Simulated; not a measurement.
## HgPt: one input, then a changed one

The cell comes from COD entry 1523215, which wasn't checked; take it as a given geometry.

First run: DFT, r2SCAN, all-electron LAPW, scalar-relativistic.

Command: `dft run input.yaml --threads 1 --pin off --max-ram 2048MiB --backend cpu --events-out ev --progress --plain --runs-dir out` The run took 77 s on 1 thread of Intel(R) Xeon(R) Platinum 8488C (Sapphire Rapids), with other jobs on the host, peak memory 1.1 GiB.

```yaml
crystal:
  lattice:
    - [2.971, 0.0, 0.0]
    - [0.0, 2.971, 0.0]
    - [0.0, 0.0, 3.825]
  atoms:
    - { symbol: Hg, position: [0.0, 0.0, 0.0] }
    - { symbol: Pt, position: [0.5, 0.5, 0.5] }
kpoints:
  mp_grid: { grid: [12, 12, 10] }
  band_path:
    path:
      - [0.0, 0.0, 0.0]
      - [0.0, 0.5, 0.0]
      - [0.5, 0.5, 0.0]
      - [0.0, 0.0, 0.0]
      - [0.0, 0.0, 0.5]
      - [0.0, 0.5, 0.5]
      - [0.5, 0.5, 0.5]
      - [0.0, 0.0, 0.5]
      - [0.0, 0.5, 0.0]
    npoints: 5
scf:
  occupations: { method: fermi_dirac, width: 0.03 }
hamiltonian:
  xc: r2scan
  pseudopotentials: { kind: all_electron, lapw: { basis_error: 0.0005 } }
output:
  forces: true
  stress: true
  eigenvalues: true
```

Result: converged; pressure 7.53 GPa; no gap on the k mesh; 12 SCF iterations.

No spin–orbit coupling, which matters for the heavy atoms here.

A second run of a changed input logged this at its end:

```
Error: YAML parse error: `scf.occupations.method` is required: fixed only where the cell keeps a band gap throughout the run, explicit beside scf.occupations.values (under evaluate: without them), else a smearing such as fermi_dirac (scf.occupations.width is optional; its entry in the input reference gives the default)
```

Problem. What was wrong with the input?

Solution. No occupation method, by this change (others could give a like log):
```diff
@@ -22,5 +22,5 @@
     npoints: 5
 scf:
-  occupations: { method: fermi_dirac, width: 0.03 }
+  max_iter: 100
 hamiltonian:
   xc: r2scan
```
